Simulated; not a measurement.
The system is LiO.

```
O Li
1.0
     2.53812    0.00000    0.00000
     0.00000    2.53812    0.00000
     0.00000    0.00000    2.53812
O Li
1 1
Direct
  0.00000 0.00000 0.00000
  0.50000 0.50000 0.50000
```

The cell comes from a database or a generator and needn't be the stable form of this composition.

```yaml
Program: an electronic-structure code
Task: relaxation of cell and atoms
Functional: LDA
Potentials_or_basis: built-in PAW
Cutoff: "420 eV (not typed: the program's choice for these potentials)"
k_mesh: 10 × 10 × 10
Occupations: fermi-dirac, width 0.05 eV
Spin: no spin polarisation
```

At the start: volume 8.18 Å³/atom.

Task: How do energy, volume and symmetry change on relaxing?

Result: It ends after 7 steps and the volume is 6.99 Å³/atom (-14.5 %); space group Pm-3m (No. 221, to 0.05 Å).

The path:
```
step  energy change (eV)  largest force (eV/Å)  volume (Å³)
   1              0.0000                0.0000        16.35
   2             -0.0749                0.0000        15.31
   3             -0.1160                0.0000        13.84
   4             -0.1158                0.0000        14.10
   5             -0.1085                0.0000        14.10
   6             -0.1097                0.0000        13.98
   7             -0.1089                0.0000        13.98
```

Final structure:
```
CELL_PARAMETERS angstrom
2.40915 0.00000 0.00000
0.00000 2.40915 0.00000
0.00000 0.00000 2.40915
ATOMIC_POSITIONS crystal
O 0.00000 0.00000 0.00000
Li 0.50000 0.50000 0.50000
```

Caveat: the plane-wave basis is chosen anew once the cell has moved, so the energies of steps on either side of that aren't comparable; the pressure holds a Pulay correction of +1.1 GPa for the finite cutoff; an odd number of electrons without spin polarisation forces a metal; a magnetic or distorted state may lie lower; the PAW data sets come from PBE, with cores solved anew for the run's functional, which leaves a small shift of forces and pressure.

Run time: the LDA cell relaxation behind this (2 atoms in its input) took 3.1 s (wall time) on 2 threads of Arm Neoverse V1, with a peak memory of 0.27 GiB. Launch command: `dft run input.yaml --threads 2 --pin off --max-ram 5632MiB --backend cpu --events-out ev --progress --plain --runs-dir out`. The host was shared, and the program was a development build.
